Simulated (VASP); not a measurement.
Here is a VASP 6.6.1 calculation.

The input INCAR:

```
SYSTEM = MgSe
PREC     = Accurate       ! precision mode
ENCUT    = 520            ! plane-wave cutoff, eV
EDIFF    = 1E-6           ! SCF threshold, eV
ISMEAR   = 0              ! smearing method
SIGMA    = 0.01           ! smearing width, eV
LREAL    = .False.        ! projectors in reciprocal space
LASPH    = .True.         ! aspherical terms in the spheres
NELM     = 100            ! most SCF steps
ALGO     = Normal         ! electronic algorithm
ISIF     = 2              ! what is computed and relaxed
LWAVE    = .False.        ! write WAVECAR
LCHARG   = .False.        ! write CHGCAR
GGA      = PS             ! functional
NBANDS   = 11             ! bands
```

Contents of KPOINTS:

```
regular mesh
0
Gamma
  8 8 8
  0 0 0
```

Contents of POSCAR:

```
MgSe
1.0
    2.7800100000      2.7800100000      0.0000000000
   -2.7800100000      2.7800100000      0.0000000000
    0.0000000000      2.7800100000      2.6927940000
Mg Se
1 1
Direct
    0.0000000000      0.0000000000      0.0000000000
    0.5000000000      0.5000000000      0.0000000000
```

Potentials or basis: VASP PAW PBE potentials, release 64 (Mg, Se).

Command:

```console
$ cat potpaw_PBE.64/Mg/POTCAR potpaw_PBE.64/Se/POTCAR > POTCAR
$ mpirun -np 1 vasp_std > vasp.out
```

(1) What does it give for the pressure?

(2) Predict the band gap on the k mesh.

Results:

(1) -1.7 GPa.

(2) 1.58 eV, indirect (least direct gap 2.27 eV).

Caveat: the PAW data sets were made with another functional, which shifts forces and pressure a little.

The PBEsol single point behind this (2 atoms in its input) took 15 s of wall time on one MPI rank of Intel Xeon Platinum 8488C (Sapphire Rapids). The host was shared, so the time is rough.
